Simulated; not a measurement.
Input of a run:

The input input.yaml:

```yaml
crystal:
  lattice:
    - [3.5098476785, 0.0, 0.0]
    - [-1.7549238393, 3.039617253, 0.0]
    - [0.0, 0.0, 6.59959885]
  atoms:
    - { symbol: Ta, position: [0.0, 0.0, 0.0] }
    - { symbol: Se, position: [0.3333333333, 0.6666666667, 0.24660727] }
    - { symbol: Se, position: [0.6666666667, 0.3333333333, 0.75339273] }
hamiltonian:
  xc: pbe
  pseudopotentials: { kind: paw }
kpoints:
  mp_grid: { grid: [9, 9, 4] }
scf:
  occupations: { method: gaussian, width: 0.024 }
output:
  forces: true
  stress: true
  eigenvalues: true
  write_density: true
  write_potential: true
  elf: true
  volumetric_format: npy
```

Potentials or basis: built-in PAW.

Launch:

```console
$ dft run input.yaml --threads 2 --pin off --max-ram 5632MiB --backend cpu --events-out ev --progress --plain --runs-dir out
```

(1) Estimate the largest force.

(2) Estimate the pressure.

(3) Estimate the band gap on the k mesh.

## Answers

(1) 0.311 eV/Å.

(2) 1.2 GPa.

(3) none (metal or under the smearing width).

Caveat: this functional lacks dispersion, which binds the layers, so the pressure and a relaxed spacing across them are unreliable.

Cost: a run of the PBE single point behind this (3 atoms in its input) took 4.5 s (wall time) on 2 threads of Intel Xeon at 2.7 GHz, with a peak memory of 0.41 GiB. The host was shared with other jobs. The program was a development build.
